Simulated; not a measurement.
The system is K2S.

```
K S
1.0
     0.00000    3.70694    3.70694
     3.70694    0.00000    3.70694
     3.70694    3.70694    0.00000
K S
2 1
Direct
  0.25000 0.25000 0.25000
  0.75000 0.75000 0.75000
  0.00000 0.00000 0.00000
```

The cell is a database's computed one.

Base run:

* Program: an electronic-structure code
* Functional: PBE
* Potentials or basis: all-electron LAPW, scalar-relativistic
* Cutoff: 119 eV (chosen from the basis error)
* Basis error allowed: 0.002 eV/atom
* k mesh: 6 × 6 × 6
* Occupations: fermi-dirac, width 0.05 eV
* Spin: no spin polarisation

Its results: band gap on the k mesh 2.37 eV, indirect (least direct gap 2.56 eV); pressure 0.4 GPa.

The run is repeated on the same cell with these changes: functional from PBE to PBEsol. What comes out?

Band gap on the k mesh 2.27 eV, indirect (least direct gap 2.47 eV); pressure -0.6 GPa.

PBEsol binds more tightly than PBE, so the same cell stands under less pressure.

Wall time of the runs with 3 atoms in the input: PBEsol band structure, 3.2 s; PBE band structure, 3.3 s. They ran on 2 threads of Arm Neoverse V2. Each time covers all that its run computed. The hosts were shared with other jobs. The program was a development build.
